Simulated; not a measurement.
# Ag (Fm-3m): settings compared, part 2 of 2

**5. Relaxation of cell and atoms, PBE+D4+U, spin-orbit coupling, no magnetisation**

File input.yaml:

```yaml
crystal:
  lattice:
    - [0.0, 2.04275, 2.04275]
    - [2.04275, 0.0, 2.04275]
    - [2.04275, 2.04275, 0.0]
  atoms:
    - { symbol: Ag, position: [0.0, 0.0, 0.0] }
hamiltonian:
  xc: pbe
  pseudopotentials: { kind: paw_fr }
  dispersion: d4
  hubbard:
    sites: [{ species: Ag, l: d, u_eff: 4.5 }]
    projectors: all-electron-ortho-atomic
magnetization:
  noncollinear: true
  spin_orbit: true
kpoints:
  mp_grid: { grid: [11, 11, 11] }
scf:
  occupations: { method: tetrahedron }
output:
  forces: true
  stress: true
  write_density: true
  write_potential: true
  elf: true
  volumetric_format: npy
relax:
  f_tol: 0.01
  max_steps: 40
  cell: { stress_tol: 0.05 }
```

Potentials or basis: built-in PAW.

Started as:

```sh
$ dft run input.yaml --threads 1 --pin off --max-ram 2560MiB --backend cpu --events-out ev --progress --plain --runs-dir out
```

The program printed:

```text
Warning: relax: with tetrahedron occupations the Hellmann–Feynman forces and the energy need not agree along the walk (scf.occupations.method in the input reference, under Limitations); prefer a smearing scheme for the relaxation and re-run the relaxed geometry with tetrahedron occupations for the final energies/DOS
Warning: output.forces, output.stress, relax.cell or npt_langevin: where a Kohn–Sham band that disperses or a degenerate level is filled in part under the method tetrahedron, the forces or the stress that this run publishes need not agree with its energy (scf.occupations.method in the input reference, under Limitations); prefer a smearing scheme for the forces or the stress
Warning: RAYON_NUM_THREADS=1 ignored (pool sized by the plan → 1); use --threads N
Ag: projections on atomic orbitals take those of the free atom [Ar 3d10] 4s2 4p6 4d10 5s1, of charge +0.00 (hamiltonian.pseudopotentials.projection_atoms); the dataset's partial waves leave at most 9.1e-8 of an orbital's norm unspanned inside its sphere
Engine: dft, aarch64-unknown-linux-gnu
Pseudopotentials: kind: paw_fr
Pseudopotential: Ag, paw_fr, valence charge 19, recommended cutoff 420 eV (normal), Ag.paw#standard-fr
Functional definition: PBE
  parameter kappa = 0.804
  parameter beta = 0.06672455060314922
  exchange = pbe_x(kappa = kappa, mu = beta*pi^2/3)
  correlation = pbe_c(beta = beta)
non-collinear run that drives no moment, with spin-orbit: no starting moment large enough to seed its density (crystal.atoms[].spin), no starting occupations that ask for one, no magnetisation constraint and no magnetic field, so the semilocal B_xc is pinned to zero
Crystal: 1 atoms, lattice volume = 17.048 Å³
Basis set: ecut = 420 eV, 331 PW (Γ), exchange–correlation on 40×40×40 points (8 copies of the dense FFT grid, shifted against one another)
Bands: 28, of which v1, the nominal top of the filled ones, is band 19 counted from 1 (18 counted from 0)
Symmetry: 48 space group operations + 48 with time reversal
Magnetic group: BNS 225.117 (UNI 1619), of the structure as read, at distance tolerance 2.6e-5 Å
k-points: 56 of 1331
Projection manifold: j_resolved (fully-relativistic pseudo-atomic orbitals)
Non-local potential: Ag, projectors of the file, l = 0: 3, l = 1: 4, l = 2: 4, l = 3: 2
PAW form: soft (Blöchl's): semilocal exchange-correlation on the pseudo side does not see the compensation charge
PAW one-centre angular grid: Ag, 590 points (default); XC on 96 Gauss nodes
Initial density: superposition of atomic densities (chi_scale 0.1, normalization cell)
Initial wavefunctions: pseudopotential atomic-orbital guess
Functional: x = pbe(κ = 0.804, μ = 0.2195149727645171), c = pbe(β = 0.06672455060314922)
iter 1 solved again at ethr=2.50e-3 eV; its pass at ethr=3.10e-3 eV (dr2=4.76e-1 eV) is discarded
SCF iter   1: F=—  HF=-7593.354845 eV  |F-HF|=—  |Δ(HF+E_count)|=         —  Δρ=5.08e-2  dr2=4.78e-1  dr2_m=0.00e0 (ungated)  ethr=2.50e-3  |M|=0.00e0 ∫|m|=0.00e0 μB  |m|>n=0.0e0 m-floor=0.0e0 τ_xc=0.0e0  β_m=0.30  ⟨swp⟩=1.1  Hψ=9121  notcnv=0
preconditioner: auto → none  [metal: no gap  n_scr=8 (ndim 8)  ℏωp=29.8 eV  f_vac=0.000  sad-step TF]
SCF iter   2: F=—  HF=-7593.274684 eV  |F-HF|=—  |Δ(HF+E_count)|=   8.02e-2  Δρ=3.18e-2  dr2=1.96e-1  dr2_m=0.00e0 (ungated)  ethr=2.50e-3  |M|=0.00e0 ∫|m|=0.00e0 μB  |m|>n=0.0e0 m-floor=0.0e0 τ_xc=0.0e0  β_m=0.54  ⟨swp⟩=2.0  Hψ=1992  notcnv=0
SCF iter   3: F=—  HF=-7593.219327 eV  |F-HF|=—  |Δ(HF+E_count)|=   5.54e-2  Δρ=6.38e-3  dr2=3.72e-3  dr2_m=0.00e0 (ungated)  ethr=1.03e-3  |M|=0.00e0 ∫|m|=0.00e0 μB  |m|>n=0.0e0 m-floor=0.0e0 τ_xc=0.0e0  β_m=0.73  ⟨swp⟩=2.2  Hψ=2608  notcnv=0  defer=38
SCF iter   4: F=—  HF=-7593.219959 eV  |F-HF|=—  |Δ(HF+E_count)|=   6.32e-4  Δρ=6.70e-4  dr2=6.13e-5  dr2_m=0.00e0 (ungated)  ethr=1.96e-5  |M|=0.00e0 ∫|m|=0.00e0 μB  |m|>n=0.0e0 m-floor=0.0e0 τ_xc=0.0e0  β_m=0.83  ⟨swp⟩=2.1  Hψ=3088  notcnv=0  defer=102
SCF iter   5: F=—  HF=-7593.219967 eV  |F-HF|=—  |Δ(HF+E_count)|=   8.49e-6  Δρ=2.24e-4  dr2=6.44e-6  dr2_m=0.00e0 (ungated)  ethr=3.23e-7  |M|=0.00e0 ∫|m|=0.00e0 μB  |m|>n=0.0e0 m-floor=0.0e0 τ_xc=0.0e0  β_m=0.84  ⟨swp⟩=2.6  Hψ=2276  notcnv=0  defer=102
SCF iter   6: F=—  HF=-7593.219968 eV  |F-HF|=—  |Δ(HF+E_count)|=   5.10e-7  Δρ=1.17e-5  dr2=1.92e-8  dr2_m=0.00e0 (ungated)  ethr=3.39e-8  |M|=0.00e0 ∫|m|=0.00e0 μB  |m|>n=0.0e0 m-floor=0.0e0 τ_xc=0.0e0  β_m=0.89  ⟨swp⟩=2.1  Hψ=2538  notcnv=0  defer=102
SCF iter   7: F=—  HF=-7593.219968 eV  |F-HF|=—  |Δ(HF+E_count)|=   1.11e-7  Δρ=1.19e-6  dr2=1.21e-10  dr2_m=0.00e0 (ungated)  ethr=1.01e-10  |M|=0.00e0 ∫|m|=0.00e0 μB  |m|>n=0.0e0 m-floor=0.0e0 τ_xc=0.0e0  β_m=0.94  ⟨swp⟩=2.2  Hψ=2860  notcnv=0  defer=102
SCF iter   8: F=-7593.219968 eV  HF=-7593.219968 eV  |F-HF|=2.73e-12  |Δ(HF+E_count)|=   1.14e-9  Δρ=1.11e-7  dr2=7.12e-13  dr2_m=0.00e0 (ungated)  ethr=1.00e-12  |M|=0.00e0 ∫|m|=0.00e0 μB  |m|>n=0.0e0 m-floor=0.0e0 τ_xc=0.0e0  ⟨swp⟩=5.0  Hψ=5575  notcnv=0
[... 50 lines left out ...]
SCF converged after 5 iterations
Stability not checked: this state was not tested for a lower state beside it, because cold or Methfessel-Paxton smearing, or corrected tetrahedra, fill the levels in a way that the test cannot read (fill_not_monotonic; see scf.lower_state_search)
Magnetization: |M| = 0.0000 μB,  M = (+0.0000, +0.0000, +0.0000) μB
Absolute magnetization: 0.0000 μB (∫|m|)
  site 0: m = (+0.0000, +0.0000, +0.0000) μB, |m| = 0.0000 μB  (R = 1.20 Å)
Free energy (F): -7593.221757 eV
Harris-Foulkes:  -7593.221757 eV  (|F-HF|=9.09e-13)
Internal energy: -7593.221757 eV  (E = F + TS)
E sigma→0 (E₀):  -7593.221757 eV
Fermi energy:    16.847117 eV
--- Per-component energies (eV) ---
  E_band       = -258.970717
  E_kinetic    = 528.790014
  E_local      = -2226.291051  (includes V_loc(G=0)·N_el)
  E_nonlocal   = 79.105376
  E_hartree    = 1014.314593
  E_xc         = -185.039586
  E_vxc        = -235.120933  (∫ρ·V_xc dr)
  E_hubbard    = 0.197261  (on-site DFT+U / exact-exchange correction)
  E_vhub       = -21.906294  (the Hubbard potential's part of the band-sum identity)
  E_paw        = -3904.326572  (= ΣΔE_a)
  E_vpaw       = -412.177358  (= ΣTr[D̂ρ^β])
  E_aug_tail   = 0.000330  (compensation charges beyond the density's cutoff)
  E_ewald      = -2899.413495
  E_disp       = -0.558628  (pairwise vdW)
  E_smearing   = -0.000000  (= −TS)
  E_closure    = 0.000000  (closes the sum)
  Σ components = -7593.221757   (vs F -7593.221757, Δ=0.00e0)
--- Hubbard shell moments (per corrected site; Tr N, ν in electrons; μ in μ_B) ---
  shell 0: Tr N=9.9115  μ_S=(+0.0000, -0.0000, +0.0000)  μ_L=(+0.0000, -0.0000, -0.0000)  μ=(+0.0000, -0.0000, -0.0000)  ν=0.0027 (axis n/a)
--- Forces (eV/Å), atoms counted from 1 ---
  atom   1  Ag    -0.00000000    -0.00000000     0.00000000
  max |Σ_I F_I| component: 3.79e-28 eV/Å
--- Stress (GPa, compression-positive) ---
       -0.008123      -0.000000       0.000000
        0.000000      -0.008123       0.000000
        0.000000      -0.000000      -0.008123
  P = ⅓ Tr σ = -0.0081 GPa (-0.081 kbar)
--- Band table (eV; the first three rows and the last of 56) ---
  k-point 0: bands = ["-74.6311", "-74.6311", "-41.5990", "-41.5990", "-36.4841", "-36.4841", "-36.4841", "-36.4841", "9.3375", "9.3375", "10.0586", "10.0586", "10.0586", "10.0586", "10.4601", "10.4601", "11.3048", "11.3048", "11.3048", "11.3048", "32.8301", "32.8301", "36.0490", "36.0490", "36.4205", "36.4205", "36.4205", "36.4205"]
  k-point 1: bands = ["-74.6299", "-74.6299", "-41.6032", "-41.6032", "-36.4942", "-36.4942", "-36.4862", "-36.4862", "9.5650", "9.5650", "10.0731", "10.0731", "10.1029", "10.1029", "10.5022", "10.5022", "11.2605", "11.2605", "11.3060", "11.3060", "32.7892", "32.7892", "34.5486", "34.5486", "36.2890", "36.2890", "36.5190", "36.5190"]
  k-point 2: bands = ["-74.6268", "-74.6268", "-41.6147", "-41.6147", "-36.5210", "-36.5210", "-36.4919", "-36.4919", "9.6351", "9.6351", "10.1697", "10.1697", "10.5748", "10.5748", "10.7202", "10.7202", "11.2193", "11.2193", "11.3738", "11.3738", "30.5703", "30.5703", "33.6701", "33.6701", "36.3955", "36.3955", "36.6616", "36.6616"]
  k-point 55: bands = ["-74.6109", "-74.6109", "-41.6706", "-41.6706", "-36.6032", "-36.6032", "-36.5673", "-36.5673", "9.3027", "9.3027", "9.7373", "9.7373", "10.2123", "10.2123", "11.3199", "11.3199", "12.2196", "12.2196", "22.2169", "22.2169", "22.5263", "22.5263", "24.2172", "24.2172", "26.1307", "26.1307", "37.8582", "37.8582"]
Occupation matrices written to <dir>
--- Relaxed structure (4 steps of the walk, 4 accepted, 1 SCFs on fresh bases) ---
  F+E_penalty+E_count = -7593.22175718 eV   max|allowed force component| = 0.000e0 eV/Å   (the final SCF, on the basis selected at the relaxed cell)
  cell:  # Å, volume = 17.3570 Å³
    - [-5.866644165503622e-35, 2.055015631957446, 2.055015631957446]
    - [2.055015631957446, 1.3932657774696005e-36, 2.055015631957446]
    - [2.055015631957446, 2.055015631957446, -6.642892249917589e-35]
  atoms:
    - { symbol: Ag, position: [0.0, 0.0, 0.0] }
```

rho_z.tsv:

```text
# z_ang	rho[e/angstrom^3]	m_x[e/angstrom^3]	m_y[e/angstrom^3]	m_z[e/angstrom^3]	m_norm[e/angstrom^3]
# format = dft-planar-average/11
# lattice	-0.000000000	2.055015632	2.055015632
# lattice	2.055015632	0.000000000	2.055015632
# lattice	2.055015632	2.055015632	-0.000000000
# sites	1
# site	47	0.000000000	0.000000000	0.000000000
0.000000	2.597892e0	0.000000e0	0.000000e0	0.000000e0	0.000000e0
0.145312	2.474111e0	0.000000e0	0.000000e0	0.000000e0	0.000000e0
0.290623	2.138157e0	0.000000e0	0.000000e0	0.000000e0	0.000000e0
0.435935	1.679183e0	0.000000e0	0.000000e0	0.000000e0	0.000000e0
0.581246	1.202925e0	0.000000e0	0.000000e0	0.000000e0	0.000000e0
0.726558	7.959392e-1	0.000000e0	0.000000e0	0.000000e0	0.000000e0
0.871869	5.038238e-1	0.000000e0	0.000000e0	0.000000e0	0.000000e0
1.017181	3.279306e-1	0.000000e0	0.000000e0	0.000000e0	0.000000e0
1.162492	2.376690e-1	0.000000e0	0.000000e0	0.000000e0	0.000000e0
1.307804	1.961226e-1	0.000000e0	0.000000e0	0.000000e0	0.000000e0
1.453115	1.835308e-1	0.000000e0	0.000000e0	0.000000e0	0.000000e0
1.598427	1.961226e-1	0.000000e0	0.000000e0	0.000000e0	0.000000e0
1.743739	2.376690e-1	0.000000e0	0.000000e0	0.000000e0	0.000000e0
1.889050	3.279306e-1	0.000000e0	0.000000e0	0.000000e0	0.000000e0
2.034362	5.038238e-1	0.000000e0	0.000000e0	0.000000e0	0.000000e0
2.179673	7.959392e-1	0.000000e0	0.000000e0	0.000000e0	0.000000e0
2.324985	1.202925e0	0.000000e0	0.000000e0	0.000000e0	0.000000e0
2.470296	1.679183e0	0.000000e0	0.000000e0	0.000000e0	0.000000e0
2.615608	2.138157e0	0.000000e0	0.000000e0	0.000000e0	0.000000e0
2.760919	2.474111e0	0.000000e0	0.000000e0	0.000000e0	0.000000e0
```

v_z.tsv:

```text
# z_ang	v_es[eV]	v_tot[eV]	b_x[eV]	b_y[eV]	b_z[eV]
# format = dft-planar-average/11
# xc	pbe
# density_cutoff_ev	1680
# datasets	Ag=:simpson_from_first_knot:soft
# lattice	-0.000000000	2.055015632	2.055015632
# lattice	2.055015632	0.000000000	2.055015632
# lattice	2.055015632	2.055015632	-0.000000000
# sites	1
# site	47	0.000000000	0.000000000	0.000000000
0.000000	4.639222e0	-1.021338e1	0.000000e0	0.000000e0	0.000000e0
0.145312	4.926904e0	-9.781368e0	0.000000e0	0.000000e0	0.000000e0
0.290623	5.776022e0	-8.517276e0	0.000000e0	0.000000e0	0.000000e0
0.435935	7.136133e0	-6.511261e0	0.000000e0	0.000000e0	0.000000e0
0.581246	8.909586e0	-3.919748e0	0.000000e0	0.000000e0	0.000000e0
0.726558	1.094597e1	-9.671911e-1	0.000000e0	0.000000e0	0.000000e0
[... 12 lines left out ...]
2.615608	5.776022e0	-8.517276e0	0.000000e0	0.000000e0	0.000000e0
2.760919	4.926904e0	-9.781368e0	0.000000e0	0.000000e0	0.000000e0
```

Wall time 25 s (1 thread of Arm Neoverse V2, shared host); peak memory 0.37 GiB.

Results:

| Item | Value |
| --- | --- |
| Free energy | -7593.2218 eV |
| Relaxed volume | 17.36 Å³/atom |
| Relaxed cell | a = 2.906 Å, b = 2.906 Å, c = 2.906 Å, α = 60.00°, β = 60.00°, γ = 60.00° |
| Space group after relaxing (to 0.05 Å) | Fm-3m (No. 225) |
| Energy gained by relaxing | 1.8 meV/atom |
| Ionic steps | 5 |
| Pressure after relaxing | 0.0 GPa |
| Band gap on the k mesh | none (metal or under the smearing width) |

Step by step:
| step | energy change (eV) | largest force (eV/Å) | volume (Å³) |
| --- | --- | --- | --- |
| 1 | 0.0000 | 0.0000 | 17.05 |
| 2 | -0.0008 | 0.0000 | 17.57 |
| 3 | -0.0016 | 0.0000 | 17.37 |
| 4 | -0.0016 | 0.0000 | 17.36 |
| 5 | -0.0018 | 0.0000 | 17.36 |

Final structure:
```xyz
1
Lattice="0.0000 2.0550 2.0550 2.0550 0.0000 2.0550 2.0550 2.0550 0.0000" Properties=species:S:1:pos:R:3 pbc="T T T"
Ag    0.0000    0.0000    0.0000
```

Caveat: the plane-wave basis is chosen anew once the cell has moved, so the energies of steps on either side of that aren't comparable; U without spin polarisation on a metal has little footing; pairwise dispersion overbinds metals, which lowers pressure and volume; the U is typed as a test and isn't derived for this compound; with tetrahedron occupations forces and stress needn't match the slope of the energy. Zero-point motion and thermal expansion aren't in these numbers.

**6. The runs side by side**

```tsv
task	level	spin	U	cell	k mesh	cutoff (eV)	smearing	hubbard projectors	double counting	other keys	gap on the mesh (eV)	pressure (GPa)
single point	PBE	off	-	as given	11 × 11 × 11	350	fermi-dirac 0.05 eV	-	-	-	none	4.4
single point	PBE	off	-	as given	20 × 20 × 20	420	fermi-dirac 0.05 eV	-	-	-	none	4.7
electron localisation function	RPBE+D3(BJ)	off	-	as given	11 × 11 × 11	420	gaussian 0.15 eV	-	-	-	none	-26.0
relaxation of cell and atoms	PBE+D4+U	SOC, no magnetisation	Ag d U = 4.5 eV	relaxed	11 × 11 × 11	420	tetrahedron	all-electron-ortho-atomic	fll (the default)	scf.occupations.width = left out; scf.occupations.method = tetrahedron	none	0.0
```

Alike in all rows: potentials or basis built-in PAW.

Caveats: pairwise dispersion overbinds metals, which lowers pressure and volume (some runs); the cutoff lies under the one recommended for these potentials (some runs); so large a pressure means that the cell lies far from this level's equilibrium, or that cutoff or potentials fall short (some runs); the PAW data sets come from PBE, with cores solved anew for the run's functional, which leaves a small shift of forces and pressure (some runs); the plane-wave basis is chosen anew once the cell has moved, so the energies of steps on either side of that aren't comparable (some runs); U without spin polarisation on a metal has little footing (some runs); the U is typed as a test and isn't derived for this compound (some runs).

Total energies depend on the potentials used, so only differences within one code and one set of settings carry meaning.
